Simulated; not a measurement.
# Spin-resolved density of states of GdTl (Pm-3m)

Geometry: a structure from the Materials Project; nothing is relaxed.

Functional, mesh and filling: PBE, 8×8×8 k mesh, Fermi–Dirac smearing of 0.08 eV. LAPW is all-electron LAPW. Site moments are integrated in spheres about the atoms.

The run was typed so:

```yaml
crystal:
  lattice:
    - [3.81356485, 0.0, 0.0]
    - [0.0, 3.81356485, 0.0]
    - [0.0, 0.0, 3.81356485]
  atoms:
    - { symbol: Gd, position: [0.0, 0.0, 0.0], spin: 7.1 }
    - { symbol: Tl, position: [0.5, 0.5, 0.5] }
magnetization:
  spin_polarized: true
kpoints:
  mp_grid: { grid: [8, 8, 8] }
scf:
  occupations: { method: fermi_dirac, width: 0.08 }
hamiltonian:
  xc: pbe
  pseudopotentials: { kind: all_electron, lapw: { basis_error: 0.001 } }
output:
  forces: true
  stress: true
  eigenvalues: false
  populations: true
  dos: { projected: true, de: 0.1, e_range: [-8, 5] }
```

Command: `dft run input.yaml --threads 1 --pin off --max-ram 3072MiB --backend cpu --events-out ev --progress --plain --runs-dir out`

Q: Give the density of states by spin, smoothed by a Gaussian of 0.15 eV.

A: 
```json
{"E − E_F (eV)": "-7.00", "majority (states/eV/cell)": "0.54", "minority (states/eV/cell)": "0.46"}
{"E − E_F (eV)": "-6.75", "majority (states/eV/cell)": "0.73", "minority (states/eV/cell)": "0.70"}
{"E − E_F (eV)": "-6.50", "majority (states/eV/cell)": "0.68", "minority (states/eV/cell)": "0.78"}
{"E − E_F (eV)": "-6.25", "majority (states/eV/cell)": "0.40", "minority (states/eV/cell)": "0.51"}
{"E − E_F (eV)": "-6.00", "majority (states/eV/cell)": "0.21", "minority (states/eV/cell)": "0.25"}
{"E − E_F (eV)": "-5.75", "majority (states/eV/cell)": "0.12", "minority (states/eV/cell)": "0.14"}
{"E − E_F (eV)": "-5.50", "majority (states/eV/cell)": "0.06", "minority (states/eV/cell)": "0.08"}
{"E − E_F (eV)": "-5.25", "majority (states/eV/cell)": "0.03", "minority (states/eV/cell)": "0.04"}
{"E − E_F (eV)": "-5.00", "majority (states/eV/cell)": "1.85", "minority (states/eV/cell)": "0.02"}
{"E − E_F (eV)": "-4.75", "majority (states/eV/cell)": "15.41", "minority (states/eV/cell)": "0.00"}
{"E − E_F (eV)": "-4.50", "majority (states/eV/cell)": "10.11", "minority (states/eV/cell)": "0.00"}
{"E − E_F (eV)": "-4.25", "majority (states/eV/cell)": "0.61", "minority (states/eV/cell)": "0.00"}
{"E − E_F (eV)": "-4.00", "majority (states/eV/cell)": "0.04", "minority (states/eV/cell)": "0.00"}
{"E − E_F (eV)": "-3.75", "majority (states/eV/cell)": "0.07", "minority (states/eV/cell)": "0.01"}
{"E − E_F (eV)": "-3.50", "majority (states/eV/cell)": "0.13", "minority (states/eV/cell)": "0.04"}
{"E − E_F (eV)": "-3.25", "majority (states/eV/cell)": "0.18", "minority (states/eV/cell)": "0.09"}
{"E − E_F (eV)": "-3.00", "majority (states/eV/cell)": "0.25", "minority (states/eV/cell)": "0.15"}
{"E − E_F (eV)": "-2.75", "majority (states/eV/cell)": "0.35", "minority (states/eV/cell)": "0.22"}
{"E − E_F (eV)": "-2.50", "majority (states/eV/cell)": "0.59", "minority (states/eV/cell)": "0.30"}
{"E − E_F (eV)": "-2.25", "majority (states/eV/cell)": "0.94", "minority (states/eV/cell)": "0.52"}
{"E − E_F (eV)": "-2.00", "majority (states/eV/cell)": "0.87", "minority (states/eV/cell)": "0.91"}
{"E − E_F (eV)": "-1.75", "majority (states/eV/cell)": "0.60", "minority (states/eV/cell)": "0.98"}
{"E − E_F (eV)": "-1.50", "majority (states/eV/cell)": "0.55", "minority (states/eV/cell)": "0.66"}
{"E − E_F (eV)": "-1.25", "majority (states/eV/cell)": "0.62", "minority (states/eV/cell)": "0.60"}
{"E − E_F (eV)": "-1.00", "majority (states/eV/cell)": "0.75", "minority (states/eV/cell)": "0.63"}
{"E − E_F (eV)": "-0.75", "majority (states/eV/cell)": "0.96", "minority (states/eV/cell)": "0.64"}
{"E − E_F (eV)": "-0.50", "majority (states/eV/cell)": "0.92", "minority (states/eV/cell)": "0.68"}
{"E − E_F (eV)": "-0.25", "majority (states/eV/cell)": "0.44", "minority (states/eV/cell)": "0.75"}
{"E − E_F (eV)": "0.00", "majority (states/eV/cell)": "0.48", "minority (states/eV/cell)": "1.47"}
{"E − E_F (eV)": "0.25", "majority (states/eV/cell)": "1.43", "minority (states/eV/cell)": "7.75"}
{"E − E_F (eV)": "0.50", "majority (states/eV/cell)": "1.43", "minority (states/eV/cell)": "15.23"}
{"E − E_F (eV)": "0.75", "majority (states/eV/cell)": "0.81", "minority (states/eV/cell)": "4.41"}
{"E − E_F (eV)": "1.00", "majority (states/eV/cell)": "1.12", "minority (states/eV/cell)": "0.86"}
{"E − E_F (eV)": "1.25", "majority (states/eV/cell)": "1.06", "minority (states/eV/cell)": "1.82"}
{"E − E_F (eV)": "1.50", "majority (states/eV/cell)": "0.66", "minority (states/eV/cell)": "1.58"}
{"E − E_F (eV)": "1.75", "majority (states/eV/cell)": "0.51", "minority (states/eV/cell)": "1.03"}
{"E − E_F (eV)": "2.00", "majority (states/eV/cell)": "0.70", "minority (states/eV/cell)": "0.97"}
{"E − E_F (eV)": "2.25", "majority (states/eV/cell)": "1.27", "minority (states/eV/cell)": "0.80"}
{"E − E_F (eV)": "2.50", "majority (states/eV/cell)": "1.16", "minority (states/eV/cell)": "0.49"}
{"E − E_F (eV)": "2.75", "majority (states/eV/cell)": "0.88", "minority (states/eV/cell)": "0.37"}
{"E − E_F (eV)": "3.00", "majority (states/eV/cell)": "0.78", "minority (states/eV/cell)": "0.71"}
{"E − E_F (eV)": "3.25", "majority (states/eV/cell)": "0.77", "minority (states/eV/cell)": "1.30"}
{"E − E_F (eV)": "3.50", "majority (states/eV/cell)": "0.88", "minority (states/eV/cell)": "1.14"}
{"E − E_F (eV)": "3.75", "majority (states/eV/cell)": "0.98", "minority (states/eV/cell)": "0.95"}
{"E − E_F (eV)": "4.00", "majority (states/eV/cell)": "0.69", "minority (states/eV/cell)": "0.75"}
{"E − E_F (eV)": "4.25", "majority (states/eV/cell)": "0.62", "minority (states/eV/cell)": "0.73"}
{"E − E_F (eV)": "4.50", "majority (states/eV/cell)": "0.97", "minority (states/eV/cell)": "0.85"}
```
Site moments (μB): Gd1 7.14, Tl2 -0.02. Cell moment 7.24 μB.

Q: How large is the spin polarisation of the states at the Fermi level?

A: (N↑ − N↓)/(N↑ + N↓) = -54 %, from 0.45 and 1.49 states/eV; these are averaged over the run's smearing, not the smoothing of the table, and they move with the mesh.

Löwdin populations of d and f shells (filled inner shells left out):

```tsv
shell	up	down
Gd1 5d	1.24	0.78
Gd1 4f	6.99	0.19
```

Further occupied bands lie below the window, the nearest with its top at -11.3 eV.

Without U a semilocal functional puts the f levels too near the Fermi level, which can change moments and the order of magnetic states; site and cell moments are spin moments. Spin–orbit coupling is left out although heavy atoms are present. With open f shells a run can end in a state that isn't the lowest. The magnetic state is the one that this cell and start allow. It needn't be the compound's measured order, which may need a larger cell or be absent.

The run behind this (2 atoms in its input) took 45 s of wall time on one thread of Arm Neoverse V2, with a peak memory of 0.5 GiB. The host was shared, so the time is rough. The program was a development build.
